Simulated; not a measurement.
# Band structure of YbPd

```yaml
crystal:
  lattice:
    - [3.45284, 0.00000, 0.00000]
    - [0.00000, 3.45284, 0.00000]
    - [0.00000, 0.00000, 3.45284]
  atoms:
    - { symbol: Yb, position: [0.50000, 0.50000, 0.50000] }
    - { symbol: Pd, position: [0.00000, 0.00000, 0.00000] }
```

Atom numbers follow the list: Yb1, Pd2.

Structure from Materials Project entry mp-2547 (possibly hypothetical), not relaxed further.

Spin polarisation is left out, and whether a magnetic state lies lower isn't shown here. Semilocal functionals without U also describe localised f shells poorly.

Spin–orbit coupling is left out, though it moves levels of the heavy atoms by tenths of an eV or more.

Method: DFT, r2SCAN, all-electron LAPW, scalar-relativistic.

The runs use a Γ-centred 12×12×12 k mesh, Fermi–Dirac smearing of 0.03 eV, basis error target 0.5 meV/atom, no spin polarisation.

Points in fractions of the reciprocal vectors of this cell: Γ (0, 0, 0), X (0, 0.5, 0), M (0.5, 0.5, 0), R (0.5, 0.5, 0.5). The path joins them by straight lines in the order Γ–X–M–Γ–R–X–R–M; legs that retrace an earlier one aren't tabulated. Energies are in eV from the Fermi level.

Metal or insulator at this level of theory?

No gap opens: metallic or semimetallic.

Tabulate bands 29 to 34, counted from the lowest band of the run, along the path.


```tsv
k (1/Å)	point	band 29	band 30	band 31	band 32	band 33	band 34
0.00	Γ	-0.21	-0.21	-0.19	3.04	3.04	7.69
0.18		-0.20	-0.20	-0.18	2.95	3.01	6.56
0.36		-0.18	-0.18	-0.15	2.67	2.69	5.39
0.55		-0.14	-0.14	-0.12	1.69	2.36	4.49
0.73		-0.11	-0.11	-0.09	0.47	2.07	3.92
0.91	X	-0.10	-0.10	-0.07	0.00	1.95	3.72
1.09		-0.12	-0.10	-0.10	-0.03	2.18	3.65
1.27		-0.13	-0.11	-0.10	-0.09	2.75	3.39
1.46		-0.13	-0.12	-0.12	0.22	2.86	3.38
1.64		-0.14	-0.13	-0.12	1.17	2.16	3.59
1.82	M	-0.20	-0.13	-0.12	1.77	1.77	3.42
2.08		-0.13	-0.13	-0.12	1.41	2.00	3.70
2.33		-0.14	-0.12	-0.10	1.69	2.44	3.54
2.59		-0.17	-0.14	-0.10	2.53	2.79	3.83
2.85		-0.20	-0.19	-0.16	2.91	2.98	5.69
3.11	Γ	-0.21	-0.21	-0.19	3.04	3.04	7.69
3.42		-0.18	-0.18	-0.15	2.93	2.93	5.11
3.74		-0.14	-0.14	-0.11	2.79	2.79	3.79
4.05		-0.16	-0.15	-0.15	1.92	1.92	4.70
4.37		-0.18	-0.18	-0.14	0.56	0.56	6.15
4.68	R	-0.23	-0.23	-0.13	-0.13	-0.13	5.01
4.94		-0.18	-0.17	-0.14	0.12	0.43	5.98
5.20		-0.16	-0.14	-0.13	0.32	1.56	5.14
5.45		-0.14	-0.14	-0.09	-0.01	2.67	3.56
5.71		-0.13	-0.12	-0.11	-0.04	2.40	3.45
5.97	X	-0.10	-0.10	-0.07	0.00	1.95	3.72
7.26	R	-0.23	-0.23	-0.13	-0.13	-0.13	5.01
7.44		-0.22	-0.13	-0.09	0.01	0.01	5.53
7.62		-0.20	-0.13	0.02	0.42	0.42	5.53
7.80		-0.18	-0.12	-0.01	0.99	0.99	4.35
7.98		-0.15	-0.12	-0.10	1.53	1.53	3.65
8.17	M	-0.20	-0.13	-0.12	1.77	1.77	3.42
```

The run behind this (2 atoms in its input) took 2 min on one thread (processor not recorded). The program was a development build.
